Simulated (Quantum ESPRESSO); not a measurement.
# HfS2: band structure with WC

**What was measured.**

“Stress-Tuned Optical Transitions in Layered 1T-MX2 (M= Hf, Zr, Sn; X= S, Se) Crystals”, 2022, arxiv:2210.12074 quotes, for a bulk crystal of HfS2: band gap 1.96 eV (indirect).

Crystal: HfS2.

```
CELL_PARAMETERS angstrom
3.63966 0.00000 0.00000
-1.81983 3.15204 0.00000
0.00000 0.00000 6.05556
ATOMIC_POSITIONS crystal
Hf 0.00000 0.00000 0.00000
S 0.33333 0.66667 0.23605
S 0.66667 0.33333 0.76395
```

The cell is a database's computed one.

```
Program             : Quantum ESPRESSO 7.5
Task                : band structure
Functional          : WC
Potentials or basis : PseudoDojo 0.4.1 SR PBE standard
Cutoff              : 789 eV
Density cutoff      : 3157 eV
k mesh              : 8 × 8 × 5
Occupations         : fermi-dirac, width 0.05 eV
Spin                : no spin polarisation
Mixing beta         : 0.5
Most SCF iterations : 120
SCF threshold       : 6e-10 Ry
```

```yaml
Pressure: -1.0 GPa
Largest_force: 0.038 eV/Å
Band_gap_on_the_k_mesh: 1.14 eV, indirect (least direct gap 1.85 eV)
Band_gap_along_the_path: 1.11 eV, indirect (least direct gap 1.92 eV)
```

Forces in eV/Å, atoms in the order of the input:
```
Hf   0.000  0.000  0.000
S    0.000  0.000  0.038
S    0.000  0.000 -0.038
```

Stress tensor (GPa, compression positive):
```
-1.48  0.00  0.00
 0.00 -1.48  0.00
 0.00  0.00  0.05
```

Levels at the corners of the path, in eV from the valence-band top:
| point | band 10 | band 11 | band 12 | band 13 | band 14 | band 15 |
| --- | --- | --- | --- | --- | --- | --- |
| Γ | -0.07 | -0.03 | -0.03 | 1.96 | 1.96 | 2.64 |
| M | -2.42 | -1.77 | -1.24 | 1.26 | 4.01 | 4.01 |
| K | -2.05 | -2.05 | -1.63 | 2.55 | 3.70 | 3.70 |
| Γ | -0.07 | -0.03 | -0.03 | 1.96 | 1.96 | 2.64 |
| A | -1.64 | -0.12 | -0.12 | 1.93 | 1.93 | 2.89 |
| L | -2.30 | -1.06 | -0.91 | 1.11 | 4.00 | 4.05 |
| H | -2.05 | -1.77 | -1.77 | 2.72 | 3.40 | 3.40 |
| A | -1.64 | -0.12 | -0.12 | 1.93 | 1.93 | 2.89 |
| L | -2.30 | -1.06 | -0.91 | 1.11 | 4.00 | 4.05 |
| M | -2.42 | -1.77 | -1.24 | 1.26 | 4.01 | 4.01 |
| K | -2.05 | -2.05 | -1.63 | 2.55 | 3.70 | 3.70 |
| H | -2.05 | -1.77 | -1.77 | 2.72 | 3.40 | 3.40 |

It took 47 s on 1 thread of Intel(R) Xeon(R) 6985P-C CPU @ 2.30GHz (Granite Rapids), with other jobs on the host, peak memory 0.12 GiB.

Against the measured gap of HfS2, 1.96 eV (indirect; quoted in “Stress-Tuned Optical Transitions in Layered 1T-MX2 (M= Hf, Zr, Sn; X= S, Se) Crystals”, 2022, arxiv:2210.12074), the calculated 1.11 eV is off by -0.85 eV. Spin-orbit coupling on Hf is left out. The value is that of WC, without temperature or zero-point motion. Semilocal functionals fall short of measured gaps as a rule. The cell is a database's relaxed one, not the measured one, which moves gaps too.

Caveat: the potentials were made for another functional, which shifts forces and pressure; some levels on the path didn't converge; spin-orbit coupling is left out, which moves the levels of the heavy elements; this functional lacks dispersion, which binds the layers, so the pressure and a relaxed spacing across them are unreliable.
